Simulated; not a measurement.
# ZrTi: do energies and stresses tell the same story?

These are results of DFT PBE, scalar-relativistic, plane waves, PAW, not measurements.

Cutoff 420 eV; k points 14×14×10 on the computed 2-atom cell (Γ-centred); Gaussian smearing, width 0.10 eV; no spin polarisation.

Relaxed cell: P4/mmm, a = 3.104 Å, b = 3.104 Å, c = 4.215 Å, α = 90.00°, β = 90.00°, γ = 90.00°, 2 atoms in the primitive cell. Whether it is the stable form of this composition wasn't checked.

Energies at zero smearing and pressures from the stress tensor, at volumes with shape and atoms relaxed:
```csv
V (Å³/atom),E − E(first) (meV/atom),P (GPa)
17.872,0.00,15.28
18.481,-49.04,10.68
19.090,-81.72,6.65
19.700,-100.04,3.11
20.309,-105.76,0.00
20.918,-100.37,-2.73
21.528,-85.26,-5.12
22.340,-52.02,-7.84
```

Question: Check P = −dE/dV between neighbouring volumes, and get the bulk modulus from the pressures alone.

Answer: With 1 eV/Å³ = 160.2 GPa:
```tsv
middle V (Å³/atom)	−ΔE/ΔV (GPa)	mean P (GPa)
18.177	12.895	12.984
18.786	8.595	8.666
19.395	4.818	4.880
20.004	1.504	1.555
20.614	-1.417	-1.364
21.223	-3.974	-3.923
21.934	-6.556	-6.481
```

The two differ by 0.09 GPa at most. The mean of two end pressures misses the average over a step by about ΔV² P″/12, up to 0.05 GPa here; with that taken off 0.04 GPa remains. The stress is the derivative of the free energy, not of the energy at zero smearing, and with free energies 0.01 GPa remains. Around V = 20.309 Å³/atom, the two neighbours give B = −V ΔP/ΔV = 20.309 × 5.84 / 1.219 = 97.3 GPa, against B0 = 97.0 GPa from the Birch–Murnaghan fit of the energies.

Wall times with 2 atoms in the input, where recorded: PBE fixed-volume relaxation (7 runs), 14 to 23 s each; PBE single point, 25 s; PBE cell relaxation, 39 s. They ran on one thread of Arm Neoverse V2. Launch command: `dft run input.yaml --threads 1 --pin off --max-ram 2560MiB --backend cpu --events-out ev --progress --plain --runs-dir out`. This isn't a like-for-like benchmark. The hosts were shared, so the times are rough. The program was a development build.
